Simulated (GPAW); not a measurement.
# ZnS (Wurtzite-2H) (P6_3mc) in GPAW: a series of runs, part 2 of 2

GPAW 26.7.0.

## 3. Single point, PBE

The input, run.py:

```python
from ase import Atoms
from ase.dft.bandgap import bandgap
from ase.io import write
from ase.units import GPa
from gpaw import GPAW, PW

atoms = Atoms(['Zn', 'Zn', 'S', 'S'],
              cell=[[3.811, 0.0, 0.0],
                    [-1.9055, 3.3004228138, 0.0],
                    [0.0, 0.0, 6.234]],
              scaled_positions=[[0.6666666667, 0.3333333333, 0.5],
                                [0.3333333333, 0.6666666667, 0.0],
                                [0.6666666667, 0.3333333333, 0.885],
                                [0.3333333333, 0.6666666667, 0.385]],
              pbc=True)

calc = GPAW(mode=PW(450),
            xc='PBE',
            kpts={'size': (7, 7, 4), 'gamma': True},
            occupations={'name': 'fermi-dirac', 'width': 0.05},
            nbands=31,
            maxiter=120,
            txt='gpaw.txt')
atoms.calc = calc
energy = atoms.get_potential_energy()
forces = atoms.get_forces()
stress = atoms.get_stress()
calc.write('gs.gpw')
write('result.traj', atoms)
print(f'Energy: {energy:.6f} eV')
print('Forces (eV/A):')
print(forces.round(4))
print('Stress (GPa):', (stress / GPa).round(3))
print('Fermi level:', round(calc.get_fermi_level(), 4), 'eV')
print(f'Gap: {bandgap(calc)[0]:.4f} eV, direct: {bandgap(calc, direct=True)[0]:.4f} eV')
```

Potentials or basis: GPAW PAW data sets (gpaw-data 1.2.1), pw.

Started as:

```bash
> OMP_NUM_THREADS=1 python run.py
```

gpaw.txt:

```text
__  _  _
 | _ |_)|_||  |
 |__||  | ||/\| - 26.7.0

Input parameters:
  mode=PW(ecut=450.00000000000006),
  kpts=MonkhorstPack(size=(7, 7, 4), gamma=True),
  maxiter=120,
  nbands=31,
  occupations=Occupations(name='fermi-dirac', width=0.05),
  xc=XC(name='PBE')

Diagonalizing LCAO Hamiltonian
Converting LCAO to pw mode

            S

            Zn
        S

        Zn

Atoms  # Å, Bohr magnetons
|   | symbol |         x |        y |        z |    initial magnetic moments |
|---|--------|-----------|----------|----------|-----------------------------|
| 0 |     Zn |  1.905500 | 1.100141 | 3.117000 | ( 0.0000,  0.0000,  0.0000) |
| 1 |     Zn | -0.000000 | 2.200282 | 0.000000 | ( 0.0000,  0.0000,  0.0000) |
| 2 |      S |  1.905500 | 1.100141 | 5.517090 | ( 0.0000,  0.0000,  0.0000) |
| 3 |      S | -0.000000 | 2.200282 | 2.400090 | ( 0.0000,  0.0000,  0.0000) |

Unit cell  # Å
| periodic |         x |        y |        z |  lengths |     angles |
|----------|-----------|----------|----------|----------|------------|
|      yes |  3.811000 | 0.000000 | 0.000000 | 3.811000 |  90.000000 |
|      yes | -1.905500 | 3.300423 | 0.000000 | 3.811000 |  90.000000 |
|      yes |  0.000000 | 0.000000 | 6.234000 | 6.234000 | 120.000000 |

Number of symmetries: 6
Symmetry operations  # r_c * U_cc + t_c -> r_c
|   | kind |            matrix            |
|---|------|------------------------------|
| 0 |  σ   |  1, 1, 0,  0,-1, 0,  0, 0, 1 |
| 1 |  E   |  1, 0, 0,  0, 1, 0,  0, 0, 1 |
[... 133 lines left out ...]
- Maximum integral of absolute [eigenst]ate change: 4e-08 eV^2 / valence electron
maximum number of iterations: 120

SCF iterations
|iter     | |      energy | eigst |  dens |
|---------|-|-------------|-------|-------|
|iter:   1| |  -14.502535 | -0.02 |       |
|iter:   2| |  -14.335601 | -1.61 | -1.18 |
|iter:   3| |  -13.762285 | -1.39 | -1.23 |
|iter:   4| |  -13.762660 | -2.57 | -1.79 |
|iter:   5| |  -13.765573c| -3.74 | -2.23 |
|iter:   6| |  -13.765454c| -4.24 | -2.99 |
|iter:   7| |  -13.765501c| -5.13 | -3.51 |
|iter:   8| |  -13.765514c| -6.23 | -3.85 |
|iter:   9| |  -13.765514c| -7.67c| -4.64c|

Converged in 9 steps
Energy contributions relative to reference atoms: (reference = -119437.893101)

Energy contributions:
  Kinetic:          23.511028
  Coulomb:         -19.746815
  Zero:              0.031072
  External:          0.000000
  Xc:              -17.560798
  Entropy:          -0.000000
  Spinorbit:         0.000000
  ----------------------------
  Free energy:     -13.765514
  Extrapolated:    -13.765514

dipole moment: (-0.000005, 0.000004, -7.453781)  # |e|*Ang

Fermi level: 4.766
Eigenvalues  # (at kpt = [0.000, 0.000, 0.000])
| band index |      eig [eV] | occ [0-2] |
|------------|---------------|-----------|
|          0 |        -9.372 |     2.000 |
|        ... |               |           |
|         10 |        -1.968 |     2.000 |
|         11 |        -1.810 |     2.000 |
|         12 |        -1.339 |     2.000 |
|         13 |         2.963 |     2.000 |
|         14 |         2.963 |     2.000 |
|         15 |         3.808 |     2.000 |
[... 8 lines left out ...]
|         24 |        11.402 |     0.000 |
|         25 |        13.117 |     0.000 |
|        ... |               |           |
|         30 |        16.152 |     0.000 |

Gap: 2.244 eV
Transition (v -> c):
  (s=0, k=0, n=17, [0.00, 0.00, 0.00]) -> (s=0, k=0, n=18, [0.00, 0.00, 0.00])
No difference between direct/indirect transitions

Forces  # eV/Ang
|        x |       y |        z |
|----------|---------|----------|
| -0.00000 | 0.00000 |  0.32793 |  # Zn   0
|  0.00000 | 0.00000 |  0.32763 |  # Zn   1
| -0.00000 | 0.00000 | -0.32826 |  # S    2
|  0.00000 | 0.00000 | -0.32747 |  # S    3

Stress tensor  # eV/Ang^3
|         x |         y |         z |
|-----------|-----------|-----------|
| -0.016491 |  0.000000 |  0.000000 |
|  0.000000 | -0.016491 | -0.000000 |
|  0.000000 | -0.000000 | -0.003225 |

# Writing to gs.gpw (mode='')
```

stdout:

```text
Energy: -13.765514 eV
Forces (eV/A):
[[-0.      0.      0.3279]
 [ 0.      0.      0.3276]
 [-0.      0.     -0.3283]
 [ 0.      0.     -0.3275]]
Stress (GPa): [-2.642 -2.642 -0.517 -0.     0.     0.   ]
Fermi level: 4.7657 eV
Gap: 2.2436 eV, direct: 2.2436 eV
```

It took 20 s on 1 thread of Arm Neoverse V2, shared host; peak memory 0.17 GiB.

Results:

| Property | Result |
| --- | --- |
| Free energy | -13.7655 eV |
| Pressure | 1.9 GPa |
| Largest force | 0.328 eV/Å |
| Band gap on the k mesh | 2.24 eV, direct |

Forces on the atoms (eV/Å):
```
Zn   0.000  0.000  0.328
Zn   0.000  0.000  0.328
S    0.000  0.000 -0.328
S    0.000  0.000 -0.327
```

Stress tensor (GPa, compression positive):
```
2.64 0.00 0.00
0.00 2.64 0.00
0.00 0.00 0.52
```

Caveat: the cutoff is short for stress and forces, so pressures can be off by a GPa or more.

## 4. Relaxation of cell and atoms, TPSS

The input, run.py:

```python
from ase.filters import FrechetCellFilter
from ase.io import read, write
from ase.optimize import FIRE
from gpaw import GPAW, PW

atoms = read('POSCAR')

calc = GPAW(mode=PW(600),
            xc='MGGA_X_TPSS+MGGA_C_TPSS',
            kpts={'size': (6, 6, 3), 'gamma': True},
            occupations={'name': 'fermi-dirac', 'width': 0.05},
            nbands=31,
            convergence={'density': 1e-06, 'energy': 1e-06, 'eigenstates': 1e-10},
            eigensolver='davidson',
            maxiter=150,
            txt='gpaw.txt')
atoms.calc = calc
opt = FIRE(FrechetCellFilter(atoms), trajectory='relax.traj', logfile='-')
done = opt.run(fmax=0.02, steps=100)
calc.write('gs.gpw')
write('result.traj', atoms)
print('Converged:', done)
print('Cell:', atoms.cell.cellpar().round(4))
print('Volume:', round(atoms.get_volume(), 4))
print(atoms.get_scaled_positions().round(5))
```

The input, POSCAR:

```
ZnS
1.0
    3.8110000000      0.0000000000      0.0000000000
   -1.9055000000      3.3004228138      0.0000000000
    0.0000000000      0.0000000000      6.2340000000
Zn S
2 2
Direct
    0.6666666667      0.3333333333      0.5000000000
    0.3333333333      0.6666666667      0.0000000000
    0.6666666667      0.3333333333      0.8850000000
    0.3333333333      0.6666666667      0.3850000000
```

Started as:

```bash
> OMP_NUM_THREADS=1 python run.py
```

Run time: 31 min. Hardware: 1 thread of AMD EPYC 7R13 (Zen 3), shared host; peak memory 1.9 GiB.

Results (log left out):

```
Free energy                            : -38.6819 eV
Relaxed volume                         : 20.19 Å³/atom
Relaxed cell                           : a = 3.852 Å, b = 3.852 Å, c = 6.284 Å, α = 90.00°, β = 90.00°, γ = 120.00°
Space group after relaxing (to 0.05 Å) : P6_3mc (No. 186)
Energy gained by relaxing              : 9.6 meV/atom
Ionic steps                            : 22
Pressure after relaxing                : 0.0 GPa
Largest force after relaxing           : 0.019 eV/Å
Band gap on the k mesh                 : 2.24 eV, direct
```

Forces in eV/Å, atoms in the order of the input:
```
Zn   0.000  0.000  0.019
Zn   0.000  0.000  0.019
S    0.000  0.000 -0.019
S    0.000  0.000 -0.019
```

Stress tensor (GPa, compression positive):
```
-0.02  0.00  0.00
 0.00 -0.02  0.00
 0.00  0.00  0.10
```

The path:
```
step  energy change (eV)  largest force (eV/Å)  pressure (GPa)  volume (Å³)
   1              0.0000                0.3251            2.39        78.41
   2             -0.0071                0.2891            2.18        78.58
   3             -0.0184                0.2192            1.80        78.91
   4             -0.0294                0.1209            1.30        79.38
   5             -0.0357                0.0053            0.74        79.96
   6             -0.0358                0.1018            0.15        80.62
   7             -0.0359                0.0980            0.14        80.62
   8             -0.0362                0.0906            0.14        80.63
   9             -0.0366                0.0799            0.13        80.64
  10             -0.0370                0.0664            0.12        80.65
  11             -0.0375                0.0507            0.10        80.66
  12             -0.0379                0.0333            0.09        80.68
  13             -0.0381                0.0150            0.07        80.69
  14             -0.0383                0.0052            0.05        80.72
  15             -0.0383                0.0248            0.03        80.74
  16             -0.0383                0.0245            0.03        80.74
  17             -0.0383                0.0241            0.03        80.74
  18             -0.0383                0.0234            0.03        80.74
  19             -0.0383                0.0225            0.03        80.75
  20             -0.0383                0.0214            0.03        80.75
  21             -0.0383                0.0201            0.02        80.75
  22             -0.0383                0.0187            0.02        80.75
```

Final structure:
```
CELL_PARAMETERS angstrom
3.85201 0.00000 0.00000
-1.92601 3.33594 0.00000
0.00000 0.00000 6.28390
ATOMIC_POSITIONS crystal
Zn 0.66667 0.33333 0.50444
Zn 0.33333 0.66667 0.00444
S 0.66667 0.33333 0.88057
S 0.33333 0.66667 0.38057
```

Levels at points of the mesh, in eV from the valence-band top:
```tsv
k point	band 14	band 15	band 16	band 17	band 18	band 19	band 20	band 21	band 22	band 23
(0.00, 0.00, 0.00)	-0.87	-0.87	-0.04	0.00	0.00	2.24	3.16	6.50	6.50	6.84
(0.50, 0.50, 0.00)	-4.01	-3.15	-2.18	-1.60	-0.86	3.80	4.35	5.28	7.10	7.51
```

Caveat: the real-space grid changes only in steps as the cell moves; the PAW data sets were made with another functional, which shifts forces and pressure a little.

## 5. Overview

```tsv
task	level	potentials or basis	cell	k mesh	cutoff (eV)	maxiter	optimizer	fmax	max steps	eigensolver	gap on the mesh (eV)	pressure (GPa)	relaxed volume (Å³/atom)	largest force (eV/Å)
relaxation of cell and atoms	PBEsol+D3(BJ)	PAW data sets generated in the run's folder for this functional, pw	relaxed	6 × 6 × 3	600	150	BFGS	0.02 eV/Å	100	-	2.27	0.0	18.70	0.01
single point	PBE	GPAW PAW data sets (gpaw-data 1.2.1), pw	as given	7 × 7 × 4	450	120	-	-	-	-	2.24	1.9	-	0.33
relaxation of cell and atoms	TPSS	GPAW PAW data sets (gpaw-data 1.2.1), pw	relaxed	6 × 6 × 3	600	150	FIRE	0.02 eV/Å	100	davidson	2.24	0.0	20.19	0.02
```

Alike in all rows: no spin polarisation; smearing fermi-dirac 0.05 eV.

Caveats: the real-space grid changes only in steps as the cell moves (some runs); the cutoff is short for stress and forces, so pressures can be off by a GPa or more (some runs); the PAW data sets were made with another functional, which shifts forces and pressure a little (some runs).

Total energies depend on the potentials used, so only differences within one code and one set of settings carry meaning.

## 6. Comparison with measurements

Step 3. Against the measured gap of ZnS, 3.911 eV (direct; 4 K; a printed reference work, monograph), the calculated 2.24 eV is off by -1.67 eV. The value is that of PBE, without temperature or zero-point motion. Semilocal functionals fall short of measured gaps as a rule.
